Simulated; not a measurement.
GdNi:

```
Gd Ni
1.0
     1.88900   -5.18250    0.00000
     1.88900    5.18250    0.00000
     0.00000    0.00000    4.22100
Gd Ni
2 2
Cartesian
  1.8890 3.7314 3.1658
  1.8890 -3.7314 1.0553
  1.8890 0.7463 3.1658
  1.8890 -0.7463 1.0553
```

```yaml
Program: an electronic-structure code
Task: relaxation of cell and atoms
Functional: revPBE
Potentials_or_basis: built-in PAW
Cutoff: "420 eV (not typed: the program's choice for these potentials)"
k_mesh: 8 × 8 × 6
Occupations: fermi-dirac, width 0.05 eV
Spin: collinear spin, ferromagnetic start
Starting_moments: "[7.0, 7.0, 1.0, 1.0] μB"
```

At the start: volume 20.66 Å³/atom.

**Question.** How do energy, volume and symmetry change on relaxing?

**Answer.** It ends after 6 steps and the volume is 21.25 Å³/atom (+2.8 %); space group Cmcm (No. 63, to 0.05 Å); moment 14.44 μB per cell.

The path:
```tsv
step	energy change (eV)	largest force (eV/Å)	volume (Å³)
1	0.0000	0.0761	82.65
2	-0.0139	0.0060	85.03
3	-0.0140	0.0045	84.97
4	-0.0144	0.0057	84.91
5	-0.0144	0.0007	84.99
6	-0.0149	0.0007	84.99
```

Final structure:
```
CELL_PARAMETERS angstrom
1.91453 -5.26399 0.00000
1.91453 5.26399 0.00000
0.00000 0.00000 4.21660
ATOMIC_POSITIONS crystal
Gd 0.13852 0.86148 0.75000
Gd 0.86148 0.13852 0.25000
Ni 0.42895 0.57105 0.75000
Ni 0.57105 0.42895 0.25000
```

Caveat: the plane-wave basis is chosen anew once the cell has moved, so the energies of steps on either side of that aren't comparable; without U or exact exchange the f levels are misplaced, which can shift volumes; the PAW data sets come from PBE, with cores solved anew for the run's functional, which leaves a small shift of forces and pressure.

Cost: the revPBE cell relaxation behind this (4 atoms in its input) needed 1.9 min of wall time on 2 threads of Intel Xeon Platinum 8488C (Sapphire Rapids), with a peak memory of 0.88 GiB. The command was `dft run input.yaml --threads 2 --pin off --max-ram 5632MiB --backend cpu --events-out ev --progress --plain --runs-dir out`. The host was shared, and the program was a development build.
